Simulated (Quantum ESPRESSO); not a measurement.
SrTl under changes of volume

One of the cells (32.774 Å³/atom); the others are scaled copies at fixed shape and fractional positions:

```xyz
2
Lattice="4.0320 0.0000 0.0000 0.0000 4.0320 0.0000 0.0000 0.0000 4.0320" Properties=species:S:1:pos:R:3 pbc="T T T"
Tl    2.0160    2.0160    2.0160
Sr    0.0000    0.0000    0.0000
```

- Program: Quantum ESPRESSO 7.5
- Functional: PBE
- Potentials or basis: SSSP 1.3 efficiency PBE
- Cutoff: 748 eV
- Density cutoff: 5987 eV
- k mesh: 7 × 7 × 7
- Occupations: fermi-dirac, width 0.05 eV
- Spin: no spin polarisation

| volume (Å³/atom) | energy over the lowest point (meV/atom) | pressure (GPa) |
| --- | --- | --- |
| 30.808 | ? | ? |
| 31.463 | 24.14 | 2.7 |
| 32.119 | 13.94 | 2.0 |
| 32.774 | 6.84 | 1.3 |
| 33.430 | 2.32 | 0.7 |
| 34.085 | 0.13 | 0.2 |
| 34.741 | 0.00 | -0.3 |

Problem. What does the run at 30.808 Å³/atom give?

Solution. Energy over the lowest point 37.66 meV/atom; pressure 3.6 GPa.

Worked out: A Birch-Murnaghan fit of order 3 (a polynomial in V^(-2/3)) to the other rows has its minimum at 34.46 Å³/atom with B0 = V·E''(V) = 24 GPa and B' = 6.0. It gives 37.74 meV/atom at 30.808 Å³/atom, against the run's 37.66, and -dE/dV = 3.8 GPa, against 3.6.

Energies are extrapolated to zero smearing.

Run times: 7 timed runs behind this (PBE single point; inputs of 2 atoms) took 17 to 23 s of wall time each (median 20 s), on one thread of Intel Xeon 6975P-C (Granite Rapids). Launch command: `OMP_NUM_THREADS=1 pw.x -in pw.in > pw.out`. The hosts were shared, so the times are rough.
